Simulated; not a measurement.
# AlPt3: properties of a relaxed candidate, part 2 of 3

The task, for AlPt3: compute bands, density of states and charges, tighten the relaxation and compute its phonons.

DFT PBE, scalar-relativistic, plane waves, PAW. Earlier steps stand in the parts before.

## 4. A stricter relaxation, on the response runs' mesh and smearing

Contents of input.yaml:

```yaml
crystal:
  lattice:
    - [5.5428106355, 0.0, 0.0]
    - [0.0, 5.5428106355, 0.0]
    - [0.0, 0.0, 3.9186636851]
  atoms:
    - { symbol: Al, position: [0.0, 0.5, 0.5] }
    - { symbol: Al, position: [0.5, 0.0, 0.5] }
    - { symbol: Pt, position: [0.7500043978, 0.2500043978, 0.0] }
    - { symbol: Pt, position: [0.2499956022, 0.7499956022, 0.0] }
    - { symbol: Pt, position: [0.2500043978, 0.2499956022, 0.0] }
    - { symbol: Pt, position: [0.7499956022, 0.7500043978, 0.0] }
    - { symbol: Pt, position: [0.5, 0.5, 0.5] }
    - { symbol: Pt, position: [0.0, 0.0, 0.5] }
basis:
  ecutwfc: 420
kpoints:
  mp_grid: { grid: [8, 8, 10] }
hamiltonian:
  xc: pbe
scf:
  occupations: { method: fermi_dirac, width: 0.15 }
output:
  forces: true
  stress: true
  eigenvalues: true
relax:
  adjacent_minimum: "off"
  f_tol: 0.001
  max_steps: 60
  cell: { stress_tol: 0.01 }
```

Started as:

```bash
dft run input.yaml --threads 1 --pin off --max-ram 2560MiB --backend cpu --events-out ev --progress --plain --runs-dir out
```

What it wrote:

```text
Warning: the atoms were moved onto the symmetric positions of the space group found under crystal.symmetry.tolerance 1.0e-5 (fractional; no operation is sought that the atoms, as they stand in a round, miss by more than twice it, and no atom is moved by as much as it), and the run uses the moved positions. Before a round's move an operation carried an atom to 6.89e-5 Å from where it should land, the largest such distance. Atom 2 (counting from 0) moved farthest, by 3.45e-5 Å; the longest move in fractions of the cell, of whichever atom, is 0.62 of the tolerance, in 1 round. To run the atoms as typed, lower crystal.symmetry.tolerance until the operations that they miss are no longer found, or set crystal.symmetry.detect: false (a key that needs symmetry detection or time reversal refuses this as the deck is read). The positions used, in the order of the run's atom list: position: [0.0, 0.5, 0.5]; position: [0.5, 0.0, 0.5]; position: [0.75, 0.25, 0.0]; position: [0.25, 0.75, 0.0]; position: [0.25, 0.25, 0.0]; position: [0.75, 0.75, 0.0]; position: [0.5, 0.5, 0.5]; position: [0.0, 0.0, 0.5];
Warning: RAYON_NUM_THREADS=1 ignored (pool sized by the plan → 1); use --threads N
band count auto-derived: 70 (N_el = 114.0; filled up to band 57; 69 by the electrons, moments and atoms)
Engine: dft, aarch64-unknown-linux-gnu
Pseudopotentials: kind: paw
Pseudopotential: Al, paw, valence charge 3, recommended cutoff 420 eV (normal), Al.paw
Pseudopotential: Pt, paw, valence charge 18, recommended cutoff 420 eV (normal), Pt.paw
Functional definition: PBE
  parameter kappa = 0.804
  parameter beta = 0.06672455060314922
  exchange = pbe_x(kappa = kappa, mu = beta*pi^2/3)
  correlation = pbe_c(beta = beta)
Crystal: 8 atoms, lattice volume = 120.392 Å³
Basis set: ecut = 420 eV, 2369 PW (Γ), exchange–correlation on 80×80×54 points (8 copies of the dense FFT grid, shifted against one another)
Bands: 70, of which v1, the nominal top of the filled ones, is band 57 counted from 1 (56 counted from 0)
Symmetry: 32 space group operations
Space group: P4/mmm (ITA 123), of the structure as read, at distance tolerance 4.9e-5 Å
k-points: 90 of 640
Non-local potential: Al, projectors of the file, l = 0: 2, l = 1: 2, l = 2: 1
Non-local potential: Pt, projectors of the file, l = 0: 3, l = 1: 2, l = 2: 2, l = 3: 1
PAW form: soft (Blöchl's): semilocal exchange-correlation on the pseudo side does not see the compensation charge
PAW one-centre angular grid: Al, 110 points (default); XC on 64 Gauss nodes
PAW one-centre angular grid: Pt, 590 points (default); XC on 64 Gauss nodes
Initial density: superposition of atomic densities (neutral atoms: chi_scale 0, normalization atom), corrected by the library's trained network
Initial wavefunctions: pseudopotential atomic-orbital guess
Functional: x = pbe(κ = 0.804, μ = 0.2195149727645171), c = pbe(β = 0.06672455060314922)
SCF iter   1: F=—  HF=-76218.746400 eV  |F-HF|=—  |Δ(HF+E_count)|=         —  Δρ=5.83e-3  dr2=3.98e-2  ethr=1.77e-3  ⟨swp⟩=5.2  Hψ=22145  notcnv=0  defer=61
preconditioner: auto → Kerker (q_TF=auto, 2.704 Å⁻¹)  [metal: Δε(μ)=0.003 eV  Ē_g=8.463 eV  σ=0.150 eV  W_gap=0.01  n_scr=38 (ndim 8)  ℏωp=27.5 eV  f_vac=0.000  D(μ)=4.84/eV (n_scr^D=38)]
SCF iter   2: F=—  HF=-76218.743875 eV  |F-HF|=—  |Δ(HF+E_count)|=   2.53e-3  Δρ=3.03e-3  dr2=1.23e-2  ethr=3.49e-5  ⟨swp⟩=1.8  Hψ=7905  notcnv=0  defer=62
SCF iter   3: F=—  HF=-76218.742143 eV  |F-HF|=—  |Δ(HF+E_count)|=   1.73e-3  Δρ=4.85e-4  dr2=4.35e-4  ethr=1.08e-5  ⟨swp⟩=2.2  Hψ=8446  notcnv=0  defer=62
SCF iter   4: F=—  HF=-76218.742008 eV  |F-HF|=—  |Δ(HF+E_count)|=   1.35e-4  Δρ=1.11e-4  dr2=3.19e-5  ethr=3.81e-7  ⟨swp⟩=2.1  Hψ=8810  notcnv=0  defer=62
SCF iter   5: F=—  HF=-76218.741990 eV  |F-HF|=—  |Δ(HF+E_count)|=   1.83e-5  Δρ=3.32e-5  dr2=9.55e-7  ethr=2.80e-8  ⟨swp⟩=2.0  Hψ=8838  notcnv=0  defer=62
SCF iter   6: F=-76218.741989 eV  HF=-76218.741989 eV  |F-HF|=9.27e-9  |Δ(HF+E_count)|=   1.53e-7  Δρ=6.29e-6  dr2=3.77e-8  ethr=8.77e-11  ⟨swp⟩=8.5  Hψ=25517  notcnv=0
SCF 1 converged in 6 iterations: F = -76218.741989 eV  dr2 = 3.77e-8
relax step   1: F+E_penalty+E_count = -76218.74198948 eV  Δ(F+E_penalty+E_count) = +0.000e0 eV  max|allowed force component| = 4.074e-29 eV/Å  Δτ_max = 0.0000 Å  P = +0.380 GPa  Ω = 120.392 Å³  (6 SCF iters, dr2 threshold 1.00e-7 eV, accepted)
Crystal: 8 atoms, lattice volume = 120.890 Å³
Basis set: ecut = 420 eV, 2393 PW (Γ), exchange–correlation on 80×80×54 points (8 copies of the dense FFT grid, shifted against one another)
Initial density: handed on by an earlier stage of this run
Initial wavefunctions: those handed on with the density
iter 1 solved again at ethr=3.93e-7 eV; its pass at ethr=3.10e-3 eV (dr2=4.48e-4 eV) is discarded
SCF iter   1: F=—  HF=-76218.741627 eV  |F-HF|=—  |Δ(HF+E_count)|=         —  Δρ=5.49e-4  dr2=5.28e-4  ethr=3.93e-7  ⟨swp⟩=2.1  Hψ=23726  notcnv=0
preconditioner: auto → Kerker (q_TF=auto, 2.702 Å⁻¹)  [metal: Δε(μ)=0.008 eV  Ē_g=8.448 eV  σ=0.150 eV  W_gap=0.01  n_scr=38 (ndim 8)  ℏωp=27.4 eV  f_vac=0.000  D(μ)=4.95/eV (n_scr^D=38)]
SCF iter   2: F=—  HF=-76218.741540 eV  |F-HF|=—  |Δ(HF+E_count)|=   8.70e-5  Δρ=2.87e-4  dr2=1.52e-4  ethr=3.93e-7  ⟨swp⟩=1.0  Hψ=6300  notcnv=0
SCF iter   3: F=—  HF=-76218.741503 eV  |F-HF|=—  |Δ(HF+E_count)|=   3.69e-5  Δρ=5.07e-5  dr2=6.91e-6  ethr=1.33e-7  ⟨swp⟩=2.2  Hψ=8336  notcnv=0
SCF iter   4: F=—  HF=-76218.741501 eV  |F-HF|=—  |Δ(HF+E_count)|=   1.94e-6  Δρ=1.46e-5  dr2=3.96e-7  ethr=6.06e-9  ⟨swp⟩=2.2  Hψ=8338  notcnv=0
iter 5 did not close the SCF: its close was put off for the readings that it lacked (scf_convergence_deferred on its scf_iter line)
SCF iter   5: F=-76218.741501 eV  HF=-76218.741501 eV  |F-HF|=5.40e-9  |Δ(HF+E_count)|=   1.32e-7  Δρ=3.40e-6  dr2=1.34e-8  ethr=3.47e-10  ⟨swp⟩=2.0  Hψ=9054  notcnv=0
SCF iter   6: F=-76218.741501 eV  HF=-76218.741501 eV  |F-HF|=7.28e-11  |Δ(HF+E_count)|=   3.29e-9  Δρ=7.21e-7  dr2=4.57e-10  ethr=1.17e-11  ⟨swp⟩=1.1  Hψ=15455  notcnv=0
SCF 2 converged in 6 iterations: F = -76218.741501 eV  dr2 = 4.57e-10
relax step   2: F+E_penalty+E_count = -76218.74150063 eV  Δ(F+E_penalty+E_count) = +4.889e-4 eV  max|allowed force component| = 2.424e-27 eV/Å  Δτ_max = 0.0000 Å  P = -0.537 GPa  Ω = 120.890 Å³  energy of the carried Pulay correction = -2.397e-4 eV  (6 SCF iters, dr2 threshold 3.91e-7 eV, rejected (line search))
Crystal: 8 atoms, lattice volume = 120.598 Å³
iter 1 solved again at ethr=1.36e-7 eV; its pass at ethr=3.10e-3 eV (dr2=1.55e-4 eV) is discarded
SCF iter   1: F=—  HF=-76218.742178 eV  |F-HF|=—  |Δ(HF+E_count)|=         —  Δρ=3.19e-4  dr2=1.76e-4  ethr=1.36e-7  ⟨swp⟩=2.1  Hψ=23610  notcnv=0
preconditioner: auto → Kerker (q_TF=auto, 2.703 Å⁻¹)  [metal: Δε(μ)=0.009 eV  Ē_g=8.465 eV  σ=0.150 eV  W_gap=0.01  n_scr=38 (ndim 8)  ℏωp=27.5 eV  f_vac=0.000  D(μ)=4.92/eV (n_scr^D=38)]
SCF iter   2: F=—  HF=-76218.742156 eV  |F-HF|=—  |Δ(HF+E_count)|=   2.16e-5  Δρ=1.67e-4  dr2=5.07e-5  ethr=1.36e-7  ⟨swp⟩=1.0  Hψ=6300  notcnv=0
SCF iter   3: F=—  HF=-76218.742138 eV  |F-HF|=—  |Δ(HF+E_count)|=   1.87e-5  Δρ=3.03e-5  dr2=2.55e-6  ethr=4.44e-8  ⟨swp⟩=2.1  Hψ=8137  notcnv=0
SCF iter   4: F=—  HF=-76218.742134 eV  |F-HF|=—  |Δ(HF+E_count)|=   3.80e-6  Δρ=8.91e-6  dr2=1.38e-7  ethr=2.23e-9  ⟨swp⟩=2.2  Hψ=8386  notcnv=0
SCF iter   5: F=—  HF=-76218.742134 eV  |F-HF|=—  |Δ(HF+E_count)|=   4.71e-8  Δρ=1.93e-6  dr2=4.66e-9  ethr=1.21e-10  ⟨swp⟩=2.0  Hψ=9028  notcnv=0
SCF iter   6: F=—  HF=-76218.742134 eV  |F-HF|=—  |Δ(HF+E_count)|=   1.18e-9  Δρ=4.21e-7  dr2=1.58e-10  ethr=4.09e-12  ⟨swp⟩=2.1  Hψ=8974  notcnv=0
SCF iter   7: F=—  HF=-76218.742134 eV  |F-HF|=—  |Δ(HF+E_count)|=  2.91e-11  Δρ=6.83e-8  dr2=3.59e-12  ethr=1.00e-12  ⟨swp⟩=1.0  Hψ=6300  notcnv=0
SCF iter   8: F=-76218.742134 eV  HF=-76218.742134 eV  |F-HF|=1.46e-11  |Δ(HF+E_count)|=    0.00e0  Δρ=1.42e-8  dr2=2.33e-13  ethr=1.00e-12  ⟨swp⟩=4.0  Hψ=20090  notcnv=0
SCF 3 converged in 8 iterations: F = -76218.742134 eV  dr2 = 2.33e-13
relax step   3: F+E_penalty+E_count = -76218.74213383 eV  Δ(F+E_penalty+E_count) = -1.443e-4 eV  max|allowed force component| = 4.792e-29 eV/Å  Δτ_max = 0.0000 Å  P = -0.002 GPa  Ω = 120.598 Å³  energy of the carried Pulay correction = -9.927e-5 eV  (8 SCF iters, accepted)
Initial wavefunctions: pseudopotential atomic-orbital guess (no wavefunctions were taken with the density)
iter 1 solved again at ethr=2.55e-8 eV; its pass at ethr=3.10e-3 eV (dr2=2.90e-5 eV) is discarded
SCF iter   1: F=—  HF=-76218.742242 eV  |F-HF|=—  |Δ(HF+E_count)|=         —  Δρ=5.16e-6  dr2=9.40e-9  ethr=2.55e-8  ⟨swp⟩=3.2  Hψ=36892  notcnv=0
preconditioner: auto → Kerker (q_TF=auto, 2.703 Å⁻¹)  [metal: Δε(μ)=0.008 eV  Ē_g=8.467 eV  σ=0.150 eV  W_gap=0.01  n_scr=38 (ndim 8)  ℏωp=27.5 eV  f_vac=0.000  D(μ)=4.93/eV (n_scr^D=38)]
SCF iter   2: F=—  HF=-76218.742242 eV  |F-HF|=—  |Δ(HF+E_count)|=   5.99e-7  Δρ=2.67e-6  dr2=1.93e-9  ethr=8.25e-12  ⟨swp⟩=2.8  Hψ=12545  notcnv=0
SCF iter   3: F=—  HF=-76218.742242 eV  |F-HF|=—  |Δ(HF+E_count)|=  4.22e-10  Δρ=1.18e-6  dr2=3.93e-10  ethr=1.69e-12  ⟨swp⟩=2.0  Hψ=11408  notcnv=0
SCF iter   4: F=—  HF=-76218.742242 eV  |F-HF|=—  |Δ(HF+E_count)|=  1.75e-10  Δρ=1.40e-7  dr2=3.09e-11  ethr=1.00e-12  ⟨swp⟩=1.0  Hψ=6300  notcnv=0
SCF iter   5: F=—  HF=-76218.742242 eV  |F-HF|=—  |Δ(HF+E_count)|=  1.46e-11  Δρ=7.75e-8  dr2=1.24e-11  ethr=1.00e-12  ⟨swp⟩=1.0  Hψ=6300  notcnv=0
iter 6 did not close the SCF: its close was put off for the readings that it lacked (scf_convergence_deferred on its scf_iter line)
SCF iter   6: F=-76218.742242 eV  HF=-76218.742242 eV  |F-HF|=1.46e-11  |Δ(HF+E_count)|=  1.46e-11  Δρ=3.95e-8  dr2=2.74e-12  ethr=1.00e-12  ⟨swp⟩=1.0  Hψ=6300  notcnv=0
iter 7 did not close the SCF: its close was put off for the readings that it lacked (scf_convergence_deferred on its scf_iter line)
SCF iter   7: F=-76218.742242 eV  HF=-76218.742242 eV  |F-HF|=1.46e-11  |Δ(HF+E_count)|=    0.00e0  Δρ=7.79e-9  dr2=9.14e-14  ethr=1.00e-12  ⟨swp⟩=1.0  Hψ=6300  notcnv=0
iter 8 did not close the SCF: its close was put off for the readings that it lacked (scf_convergence_deferred on its scf_iter line)
SCF iter   8: F=-76218.742242 eV  HF=-76218.742242 eV  |F-HF|=4.37e-11  |Δ(HF+E_count)|=  1.46e-11  Δρ=1.04e-9  dr2=1.72e-15  ethr=1.00e-12  ⟨swp⟩=1.0  Hψ=6300  notcnv=0
iter 9 did not close the SCF: its close was put off for the readings that it lacked (scf_convergence_deferred on its scf_iter line)
SCF iter   9: F=-76218.742242 eV  HF=-76218.742242 eV  |F-HF|=2.91e-11  |Δ(HF+E_count)|=  4.37e-11  Δρ=4.41e-10  dr2=3.37e-16  ethr=1.00e-12  ⟨swp⟩=1.0  Hψ=6300  notcnv=0
SCF iter  10: F=-76218.742242 eV  HF=-76218.742242 eV  |F-HF|=1.46e-11  |Δ(HF+E_count)|=  1.46e-11  Δρ=3.56e-11  dr2=1.89e-18  ethr=1.00e-12  ⟨swp⟩=1.0  Hψ=12962  notcnv=0
SCF 4 converged in 10 iterations: F = -76218.742242 eV  dr2 = 1.89e-18
relax step   4: F+E_penalty+E_count = -76218.74224242 eV  Δ(F+E_penalty+E_count) = -1.086e-4 eV  max|allowed force component| = 4.435e-29 eV/Å  Δτ_max = 0.0000 Å  P = -0.002 GPa  Ω = 120.598 Å³  stress off target by 3.59e-3 GPa  SCF on the basis re-selected at this cell (its energy is not comparable with the rows above)  (10 SCF iters)
basis re-selected at this cell: Δ(F+E_penalty+E_count) = -1.086e-4 eV, ΔP = -0.000 GPa vs the last step (what re-selecting the basis moved, of the pressure what is left beyond the Pulay correction that the steps carried, after the strain that the cell walked since its last selection, with what the two solves' SCF thresholds leave and, on support functions, any second-order correction that the steps lacked; it is no measure of the basis error at this ecutwfc). This SCF's stress stands 3.59e-3 GPa from its target on what of the cell is left free (relax.cell.stress_tol is 1.00e-2 GPa) and its largest allowed force component is 4.44e-29 eV/Å (relax.f_tol is 1.00e-3 eV/Å): within both
SCF converged after 10 iterations
Free energy (F): -76218.742242 eV
Harris-Foulkes:  -76218.742242 eV  (|F-HF|=1.46e-11)
Internal energy: -76218.388142 eV  (E = F + TS)
E sigma→0 (E₀):  -76218.565192 eV
Entropy (-TS):   -0.354101 eV (-44.263 meV/atom)
Fermi energy:    19.605618 eV
--- Per-component energies (eV) ---
  E_band       = -1083.365161
  E_kinetic    = 3877.422231
  E_local      = -11293.103761  (includes V_loc(G=0)·N_el)
  E_nonlocal   = 1212.722359
  E_hartree    = 4369.110053
  E_xc         = -1655.040171
  E_vxc        = -1881.618796  (∫ρ·V_xc dr)
  E_paw        = -57657.179518  (= ΣΔE_a)
  E_vpaw       = -1737.008504  (= ΣTr[D̂ρ^β])
  E_aug_tail   = 0.001204  (compensation charges beyond the density's cutoff)
  E_ewald      = -15072.320539
  E_smearing   = -0.354101  (= −TS)
  E_closure    = 0.000000  (closes the sum)
  Σ components = -76218.742242   (vs F -76218.742242, Δ=0.00e0)
--- Forces (eV/Å), atoms counted from 1 ---
  atom   1  Al    -0.00000000    -0.00000000     0.00000000
  atom   2  Al    -0.00000000    -0.00000000     0.00000000
  atom   3  Pt     0.00000000     0.00000000    -0.00000000
  atom   4  Pt     0.00000000     0.00000000     0.00000000
  atom   5  Pt     0.00000000     0.00000000    -0.00000000
  atom   6  Pt     0.00000000     0.00000000    -0.00000000
  atom   7  Pt     0.00000000     0.00000000     0.00000000
  atom   8  Pt     0.00000000     0.00000000     0.00000000
  max |Σ_I F_I| component: 3.02e-28 eV/Å
--- Stress (GPa, compression-positive) ---
       -0.003586       0.000000       0.000000
       -0.000000      -0.003586       0.000000
        0.000000       0.000000       0.000004
  P = ⅓ Tr σ = -0.0024 GPa (-0.024 kbar)
--- Band table (eV; the first three rows and the last of 90) ---
  k-point 0: bands = ["-78.7992", "-78.7772", "-78.7768", "-78.7768", "-78.7660", "-78.7658", "-33.1800", "-33.1799", "-33.1799", "-33.1612", "-33.1349", "-33.0237", "-32.9997", "-32.9997", "-32.9962", "-32.9962", "-32.9724", "-32.9724", "-32.9723", "-32.8896", "-32.8622", "-32.8614", "-32.8613", "-32.8613", "9.1316", "12.5025", "13.1025", "13.3599", "13.3599", "13.8341", "13.8344", "13.8424", "13.8424", "13.8426", "14.4690", "14.9905", "15.0654", "15.2037", "15.2037", "16.1751", "16.1751", "17.1039", "17.1105", "17.1105", "17.1493", "17.1893", "17.1893", "17.1894", "17.9503", "18.0470", "18.6866", "18.6868", "18.7577", "19.6885", "19.8201", "19.8201", "19.8208", "20.1884", "20.1886", "20.1886", "21.2301", "21.2301", "25.4662", "26.1690", "26.6081", "26.6089", "27.8508", "27.8508", "27.9456", "28.5292"]
  k-point 1: bands = ["-78.7985", "-78.7772", "-78.7768", "-78.7768", "-78.7667", "-78.7658", "-33.1829", "-33.1755", "-33.1755", "-33.1726", "-33.1348", "-33.0401", "-33.0401", "-33.0019", "-32.9736", "-32.9736", "-32.9726", "-32.9559", "-32.9559", "-32.8896", "-32.8696", "-32.8646", "-32.8646", "-32.8622", "9.2546", "12.5846", "12.8647", "13.3533", "13.3533", "13.8093", "13.8789", "13.9017", "13.9017", "13.9432", "14.4077", "14.8013", "15.2481", "15.2481", "15.6737", "16.1388", "16.1388", "16.8343", "17.0784", "17.0784", "17.1274", "17.2522", "17.2522", "17.2920", "18.0265", "18.2640", "18.5152", "18.6893", "18.7380", "19.2980", "19.2980", "19.4000", "19.5731", "20.1887", "20.8054", "20.8054", "21.1533", "21.1533", "25.4666", "25.5870", "26.6069", "26.6389", "26.6389", "26.6448", "28.6159", "28.6159"]
  k-point 2: bands = ["-78.7964", "-78.7771", "-78.7768", "-78.7768", "-78.7688", "-78.7658", "-33.2235", "-33.1633", "-33.1633", "-33.1511", "-33.1347", "-33.0782", "-33.0782", "-32.9775", "-32.9775", "-32.9734", "-32.9609", "-32.9180", "-32.9180", "-32.8935", "-32.8895", "-32.8732", "-32.8732", "-32.8621", "9.6169", "12.4624", "12.8064", "13.3177", "13.3177", "13.7093", "13.8797", "13.9804", "14.0727", "14.0727", "14.2589", "15.4103", "15.4103", "15.4796", "16.1155", "16.1155", "16.2532", "16.4264", "16.8116", "16.8116", "16.9595", "17.5466", "17.5466", "17.7150", "17.9600", "17.9735", "18.6171", "18.6628", "18.6628", "18.6664", "18.6814", "18.7896", "19.2495", "20.1896", "20.8944", "20.8944", "21.7170", "21.7170", "24.6581", "24.7905", "25.3501", "25.3501", "26.6131", "27.1633", "27.6483", "28.4792"]
  k-point 89: bands = ["-78.7772", "-78.7772", "-78.7768", "-78.7768", "-78.7768", "-78.7768", "-33.1614", "-33.1614", "-33.1351", "-33.1351", "-33.0234", "-33.0234", "-32.9994", "-32.9994", "-32.9994", "-32.9994", "-32.9965", "-32.9965", "-32.9962", "-32.9962", "-32.8897", "-32.8897", "-32.8623", "-32.8623", "13.1026", "13.1026", "13.3600", "13.3600", "13.3600", "13.3600", "14.4687", "14.4687", "14.9908", "14.9908", "15.0652", "15.0652", "15.2035", "15.2035", "15.2036", "15.2036", "16.1751", "16.1751", "16.1753", "16.1753", "17.1043", "17.1043", "17.1103", "17.1103", "17.1106", "17.1106", "17.1497", "17.1497", "17.9504", "17.9504", "18.0471", "18.0471", "18.7580", "18.7580", "21.2303", "21.2303", "21.2303", "21.2303", "26.1687", "26.1687", "27.8504", "27.8504", "27.8505", "27.8505", "27.9452", "27.9452"]
--- Relaxed structure (3 steps of the walk, 2 accepted, 1 SCFs on fresh bases) ---
  F+E_penalty+E_count = -76218.74224242 eV   max|allowed force component| = 4.435e-29 eV/Å   (the final SCF, on the basis selected at the relaxed cell)
  cell:  # Å, volume = 120.5982 Å³
    - [5.545722723795272, 6.080375025801162e-35, 0.0]
    - [6.080375025801162e-35, 5.545722723795272, 0.0]
    - [0.0, 0.0, 3.921250936473604]
  atoms:
    - { symbol: Al, position: [-2.6509437813318486e-39, 0.5, 0.49999999999999994] }
    - { symbol: Al, position: [0.5, 1.3254718906652561e-39, 0.49999999999999994] }
    - { symbol: Pt, position: [0.75, 0.25, 0.0] }
    - { symbol: Pt, position: [0.25, 0.75, 0.0] }
    - { symbol: Pt, position: [0.25, 0.25, 0.0] }
    - { symbol: Pt, position: [0.75, 0.75, 0.0] }
    - { symbol: Pt, position: [0.5, 0.5, 0.49999999999999994] }
    - { symbol: Pt, position: [-4.771698806397275e-39, -7.952831343995458e-40, 0.49999999999999994] }
```

Wall time 3.1 min (1 thread of Arm Neoverse V2, shared host); peak memory 0.74 GiB.

The steps of the relaxation:

| step | E - E(step 1) (eV/cell) | largest force component (eV/Å) | pressure (GPa) | volume (Å³) |
| --- | --- | --- | --- | --- |
| 1 | 0.0000 | 0.0000 | 0.38 | 120.39 |
| 2 | 0.0005 | 0.0000 | -0.54 | 120.89 |
| 3 | -0.0001 | 0.0000 | 0.00 | 120.60 |
| 4 | -0.0003 | 0.0000 | 0.00 | 120.60 |

Step 1 is the start. Step 4 repeats the geometry before it on a plane-wave basis chosen anew for that cell, so its energy need not be comparable with the rows above. Step 2 was tried and not accepted.

|  | before | after | change |
| --- | --- | --- | --- |
| a (Å) | 5.543 | 5.546 | +0.1 % |
| b (Å) | 5.543 | 5.546 | +0.1 % |
| c (Å) | 3.919 | 3.921 | +0.1 % |
| volume (Å³/atom) | 15.05 | 15.07 | +0.2 % |
| shortest distance (Å) | 2.771 | 2.773 | +0.1 % |
| space group (0.01 Å) | Pm-3m | Pm-3m | same |

Forces and stress were held to the start's 32 operations: a distortion of lower symmetry was not tested.

(Continued in part 3 of 3.)
